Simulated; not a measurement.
The system is MnS.

```
Mn S
1.0
     0.00000    2.47346    2.47346
     2.47346    0.00000    2.47346
     2.47346    2.47346    0.00000
Mn S
1 1
Direct
  0.00000 0.00000 0.00000
  0.75000 0.75000 0.75000
```

The cell is a database's computed one.

Base run:

```yaml
Program: an electronic-structure code
Functional: PBEsol
Potentials_or_basis: built-in PAW
Cutoff: "420 eV (not typed: the program's choice for these potentials)"
k_mesh: 8 × 8 × 8
Occupations: fermi-dirac, width 0.05 eV
Spin: collinear spin, ferromagnetic start
Starting_moments: "[5.0, 0.0] μB"
Fixed_moment: 5 μB
```

Its results: pressure 53.0 GPa; site moments Mn +3.72; S +0.25 μB.

Question: After a change of settings the same cell gave: pressure 101.4 GPa; site moments Mn +4.26; S +1.19 μB. Which change was it?
A. fixed moment from 5 μB to 4 μB; moments at the start from [5.0, 0.0] to [4.0, 0.0]
B. fixed moment from 5 μB to 6 μB; moments at the start from [5.0, 0.0] to [6.0, 0.0]
C. fixed moment from 5 μB to 3 μB; moments at the start from [5.0, 0.0] to [3.0, 0.0]
D. fixed moment from 5 μB to 8 μB; moments at the start from [5.0, 0.0] to [8.0, 0.0]

Answer: D.

Caveats: the pressure on the cell as given is tens of GPa; the total moment is fixed, so each spin has its own Fermi level; a cell with one magnetic atom can't hold antiferromagnetic order, which such compounds often take; the PAW data sets come from PBE, with cores solved anew for the run's functional, which leaves a small shift of forces and pressure; the thresholds are loose for stress.

Timing: 7 timed runs behind this (PBEsol single point; inputs of 2 atoms) needed 2 to 2.8 s of wall time each (median 2.1 s), on 2 threads of Arm Neoverse V1. Launch command: `dft run input.yaml --threads 2 --pin off --max-ram 5632MiB --backend cpu --events-out ev --progress --plain --runs-dir out`. The hosts were shared, and the program was a development build.
